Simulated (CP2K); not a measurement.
# HgSe (F-43m) in CP2K: notebook, part 2 of 2

CP2K 2026.2. Earlier steps stand in the parts before.

**4. Single point, r2SCAN+D4**

Input file hgse_scf.inp:

```
&GLOBAL
  PROJECT hgse_scf
  RUN_TYPE ENERGY_FORCE
  PRINT_LEVEL LOW
&END GLOBAL
&FORCE_EVAL
  METHOD QS
  STRESS_TENSOR ANALYTICAL
  &DFT
    BASIS_SET_FILE_NAME BASIS_MOLOPT_UZH
    POTENTIAL_FILE_NAME POTENTIAL_UZH
    &MGRID
      CUTOFF 675
      REL_CUTOFF 60
      NGRIDS 4
    &END MGRID
    &QS
      METHOD GPW
      EPS_DEFAULT 1.0E-10
    &END QS
    &KPOINTS
      SCHEME MONKHORST-PACK 8 8 8
      GAMMA_CENTERED T
      SYMMETRY T
      SYMMETRY_BACKEND SPGLIB
    &END KPOINTS
    &SCF
      SCF_GUESS ATOMIC
      EPS_SCF 1.0E-6
      MAX_SCF 100
      ADDED_MOS 10
      CHOLESKY OFF
      EPS_EIGVAL 1.0E-7
      &DIAGONALIZATION ON
        ALGORITHM STANDARD
      &END DIAGONALIZATION
      &MIXING ON
        METHOD BROYDEN_MIXING
        ALPHA 0.4
        BETA 1.5
        NBUFFER 8
      &END MIXING
      &SMEAR ON
        METHOD FERMI_DIRAC
        ELECTRONIC_TEMPERATURE [K] 580.226
      &END SMEAR
    &END SCF
    &XC
      &XC_FUNCTIONAL
        &MGGA_X_R2SCAN
        &END MGGA_X_R2SCAN
        &MGGA_C_R2SCAN
        &END MGGA_C_R2SCAN
      &END XC_FUNCTIONAL
      &VDW_POTENTIAL
        POTENTIAL_TYPE PAIR_POTENTIAL
        &PAIR_POTENTIAL
          TYPE DFTD4
          REFERENCE_FUNCTIONAL r2SCAN
          D4_CUTOFF 20
        &END PAIR_POTENTIAL
      &END VDW_POTENTIAL
    &END XC
    &PRINT
      &KPOINTS ON
      &END KPOINTS
      &MULLIKEN ON
      &END MULLIKEN
      &MO ON
        ENERGIES T
        OCCUPATION_NUMBERS T
        &EACH
          QS_SCF 0
        &END EACH
        ADD_LAST NUMERIC
      &END MO
      &LOWDIN ON
      &END LOWDIN
      &HIRSHFELD ON
        SHAPE_FUNCTION DENSITY
      &END HIRSHFELD
      &E_DENSITY_CUBE ON
        STRIDE 2
      &END E_DENSITY_CUBE
      &V_HARTREE_CUBE ON
        STRIDE 2
      &END V_HARTREE_CUBE
      &ELF_CUBE ON
        STRIDE 2
      &END ELF_CUBE
    &END PRINT
  &END DFT
  &SUBSYS
    &CELL
      A 4.2977950161 0.0000000000 0.0000000000
      B 2.1488975080 3.7219996642 0.0000000000
      C 2.1488975080 1.2406665547 3.5091349361
      PERIODIC XYZ
    &END CELL
    &COORD
      SCALED
      Hg  0.0000000000 0.0000000000 0.0000000000
      Se  0.7500000000 0.7500000000 0.7500000000
    &END COORD
    &KIND Hg
      BASIS_SET TZVP-MOLOPT-SCAN-GTH-q12
      POTENTIAL GTH-SCAN-q12
    &END KIND
    &KIND Se
      BASIS_SET TZVP-MOLOPT-SCAN-GTH-q6
      POTENTIAL GTH-SCAN-q6
    &END KIND
    &PRINT
      &ATOMIC_COORDINATES ON
      &END ATOMIC_COORDINATES
      &CELL ON
      &END CELL
    &END PRINT
  &END SUBSYS
  &PRINT
    &FORCES ON
    &END FORCES
    &STRESS_TENSOR ON
    &END STRESS_TENSOR
  &END PRINT
&END FORCE_EVAL
```

The run is started by

```bash
OMP_NUM_THREADS=1 cp2k.psmp -i hgse_scf.inp -o hgse_scf.out
```

The run converged. Its results:

* Free energy: -1371.6199 eV
* Pressure: 1.8 GPa
* Band gap on the k mesh: none (metal or under the smearing width)
* Mulliken charges: Hg +0.26; Se -0.26 e
* Hirshfeld charges: Hg +0.20; Se -0.20 e

Levels at points of the mesh, in eV from the Fermi level:
| k point | band 6 | band 7 | band 8 | band 9 | band 10 | band 11 | band 12 | band 13 |
| --- | --- | --- | --- | --- | --- | --- | --- | --- |
| (0.00, 0.00, 0.00) | -6.51 | -0.85 | -0.05 | -0.05 | -0.05 | 5.69 | 5.69 | 5.69 |
| (0.00, 0.00, 0.50) | -6.19 | -5.80 | -1.09 | -1.09 | 1.21 | 6.55 | 6.55 | 7.28 |
| (0.00, 0.50, 0.50) | -6.14 | -5.29 | -2.48 | -2.48 | 2.92 | 3.21 | 8.90 | 10.26 |

Caveat: Mulliken charges move with the basis; the basis of atomic orbitals isn't converged, which shifts pressures, moduli and gaps; pairwise dispersion overbinds metals, which lowers pressure and volume. The run has no spin-orbit coupling, so splittings on Hg are missing.

**5. Single point, r2SCAN+rVV10**

hgse_scf.inp: that of step 4 with these lines changed.

```diff
@@ -55,8 +55,9 @@
       &VDW_POTENTIAL
-        POTENTIAL_TYPE PAIR_POTENTIAL
-        &PAIR_POTENTIAL
-          TYPE DFTD4
-          REFERENCE_FUNCTIONAL r2SCAN
-          D4_CUTOFF 20
-        &END PAIR_POTENTIAL
+        POTENTIAL_TYPE NON_LOCAL
+        &NON_LOCAL
+          TYPE RVV10
+          PARAMETERS 11.95 0.0093
+          KERNEL_FILE_NAME rVV10_kernel_table.dat
+          CUTOFF 300
+        &END NON_LOCAL
       &END VDW_POTENTIAL
```

Potentials or basis: POTENTIAL_UZH Hg GTH-SCAN-q12, Se GTH-SCAN-q6; TZVP-MOLOPT-SCAN-GTH basis.

The run is started by

```bash
OMP_NUM_THREADS=1 cp2k.psmp -i hgse_scf.inp -o hgse_scf.out
```

hgse_scf.out:

```text

 CP2K| version string:                                       CP2K version 2026.2
 CP2K| Input file name                                              hgse_scf.inp

 GLOBAL| Force Environment number                                              1
 GLOBAL| Basis set file name                                    BASIS_MOLOPT_UZH
 GLOBAL| Potential file name                                       POTENTIAL_UZH
 GLOBAL| MM Potential file name                                     MM_POTENTIAL
 GLOBAL| Coordinate file name                                      __STD_INPUT__
 GLOBAL| Method name                                                        CP2K
 GLOBAL| Project name                                                   hgse_scf
 GLOBAL| Run type                                                   ENERGY_FORCE
 GLOBAL| FFT library                                                       FFTW3
[... 6 lines left out ...]
 GLOBAL| Total number of message passing processes                             1
 GLOBAL| Number of threads for this process                                    1
 GLOBAL| CPU model name           Intel(R) Xeon(R) Platinum 8259CL CPU @ 2.50GHz

 CELL| Volume [angstrom^3]:                                            56.133497
 CELL| Vector a [angstrom]:       4.298     0.000     0.000   |a| =     4.297795
 CELL| Vector b [angstrom]:       2.149     3.722     0.000   |b| =     4.297795
 CELL| Vector c [angstrom]:       2.149     1.241     3.509   |c| =     4.297795
 CELL| Angle (b,c), alpha [degree]:                                    60.000000
 CELL| Angle (a,c), beta  [degree]:                                    60.000000
 CELL| Angle (a,b), gamma [degree]:                                    60.000000
[... 529 lines left out ...]

 !-----------------------------------------------------------------------------!
                           Hirshfeld Charges

  #Atom  Element  Kind  Ref Charge     Population                    Net charge
      1       Hg     1      12.000         11.806                         0.194
      2       Se     2       6.000          6.194                        -0.194

  Total Charge                                                           -0.000
 !-----------------------------------------------------------------------------!

 LOWDIN POPULATION ANALYSIS

 #  Atom  Element  Kind  Atomic population                           Net charge
       1     Hg       1         13.130198                             -1.130198
       2     Se       2          4.869802                              1.130198
 # Total charge                             18.000000                  0.000000

               ----- ELF is computed on the real space grid -----

 ELF is written in Cube    file format to the file:

 hgse_scf-ELF_S1-1_0.cube

 ENERGY| Total FORCE_EVAL ( QS ) energy [hartree]            -50.381414882556385

 FORCES| Atomic forces [hartree/bohr]
 FORCES|   Atom     x               y               z               |f|
 FORCES|      1  7.67811944E-11  3.57699081E-10 -1.70438916E-10   4.03600555E-10
 FORCES|      2 -2.32127808E-09 -1.65131262E-09 -7.41473116E-10   2.94362832E-09
 FORCES| Sum    -2.24449688E-09 -1.29361354E-09 -9.11912032E-10
 FORCES| Total atomic force                                       2.74641326E-09

 STRESS| Analytical stress tensor [bar]
 STRESS|                        x                   y                   z
 STRESS|      x        1.76540790705E+04   1.75254567515E-03   4.32476865489E-03
 STRESS|      y        1.75254567515E-03   1.76540267888E+04  -3.37258274088E-02
 STRESS|      z        4.32476865489E-03  -3.37258274088E-02   1.76540829996E+04
 STRESS| 1/3 Trace                                             1.76540629530E+04
 STRESS| Determinant                                           5.50217010289E+12

 STRESS| Eigenvectors and eigenvalues of the analytical stress tensor [bar]
 STRESS|                        1                   2                   3
 STRESS| Eigenvalues   1.76540108208E+04   1.76540787412E+04   1.76540992968E+04
 STRESS|      x          -0.050152229044      0.986486091666      0.155980591327
 STRESS|      y           0.903683140314      0.111320724392     -0.413478510002
 STRESS|      z           0.425254671737     -0.120220161660      0.897053831660
```

What came out:

* Free energy: -1370.9480 eV
* Pressure: 1.8 GPa
* Band gap on the k mesh: none (metal or under the smearing width)
* Mulliken charges: Hg +0.24; Se -0.24 e
* Hirshfeld charges: Hg +0.19; Se -0.19 e

Caveat: Mulliken charges move with the basis; the basis of atomic orbitals isn't converged, which shifts pressures, moduli and gaps; pairwise dispersion overbinds metals, which lowers pressure and volume. The run has no spin-orbit coupling, so splittings on Hg are missing.

**6. Single point, r2SCAN+D3(BJ)+ATM**

hgse_scf.inp: that of step 5 with these lines changed.

```diff
@@ -55,9 +55,12 @@
       &VDW_POTENTIAL
-        POTENTIAL_TYPE NON_LOCAL
-        &NON_LOCAL
-          TYPE RVV10
-          PARAMETERS 11.95 0.0093
-          KERNEL_FILE_NAME rVV10_kernel_table.dat
-          CUTOFF 300
-        &END NON_LOCAL
+        POTENTIAL_TYPE PAIR_POTENTIAL
+        &PAIR_POTENTIAL
+          TYPE DFTD3(BJ)
+          REFERENCE_FUNCTIONAL r2SCAN
+          PARAMETER_FILE_NAME dftd3.dat
+          R_CUTOFF 20
+          CALCULATE_C9_TERM T
+          REFERENCE_C9_TERM T
+          D3_REFERENCE_CODE T
+        &END PAIR_POTENTIAL
       &END VDW_POTENTIAL
```

Potentials or basis: POTENTIAL_UZH Hg GTH-SCAN-q12, Se GTH-SCAN-q6; TZVP-MOLOPT-SCAN-GTH basis.

The run is started by

```bash
OMP_NUM_THREADS=1 cp2k.psmp -i hgse_scf.inp -o hgse_scf.out
```

Results (log left out):

```
Free energy            : -1371.6655 eV
Pressure               : 1.7 GPa
Band gap on the k mesh : none (metal or under the smearing width)
Mulliken charges       : Hg +0.26; Se -0.26 e
Hirshfeld charges      : Hg +0.20; Se -0.20 e
```

Levels at points of the mesh, in eV from the Fermi level:
```tsv
k point	band 6	band 7	band 8	band 9	band 10	band 11	band 12	band 13
(0.00, 0.00, 0.00)	-6.51	-0.85	-0.05	-0.05	-0.05	5.69	5.69	5.69
(0.00, 0.00, 0.50)	-6.19	-5.80	-1.09	-1.09	1.21	6.55	6.55	7.28
(0.00, 0.50, 0.50)	-6.14	-5.29	-2.48	-2.48	2.92	3.21	8.90	10.26
```

Caveat: Mulliken charges move with the basis; the basis of atomic orbitals isn't converged, which shifts pressures, moduli and gaps; pairwise dispersion overbinds metals, which lowers pressure and volume.

**7. The runs side by side**

| level | D3 from the s-dftd3 library (D3_REFERENCE_CODE) | cutoff radius of the dispersion sum (A) | cutoff of the non-local correlation (Ry) | gap on the mesh (eV) | pressure (GPa) |
| --- | --- | --- | --- | --- | --- |
| r2SCAN | - | - | - | none | 2.5 |
| r2SCAN+D3(BJ) | yes | 20 | - | none | 1.5 |
| r2SCAN+D4 | - | 20 | - | none | 1.8 |
| r2SCAN+rVV10 | - | - | 300 | none | 1.8 |
| r2SCAN+D3(BJ)+ATM | yes | 20 | - | none | 1.7 |

Alike in all rows: task single point; potentials or basis POTENTIAL_UZH Hg GTH-SCAN-q12, Se GTH-SCAN-q6; TZVP-MOLOPT-SCAN-GTH basis; no spin polarisation; cell as given; k mesh 8 × 8 × 8; smearing fermi-dirac 0.05 eV.

Caveats: the basis of atomic orbitals isn't converged, which shifts pressures, moduli and gaps; pairwise dispersion overbinds metals, which lowers pressure and volume (some runs).

Total energies depend on the potentials used, so only differences within one code and one set of settings carry meaning.
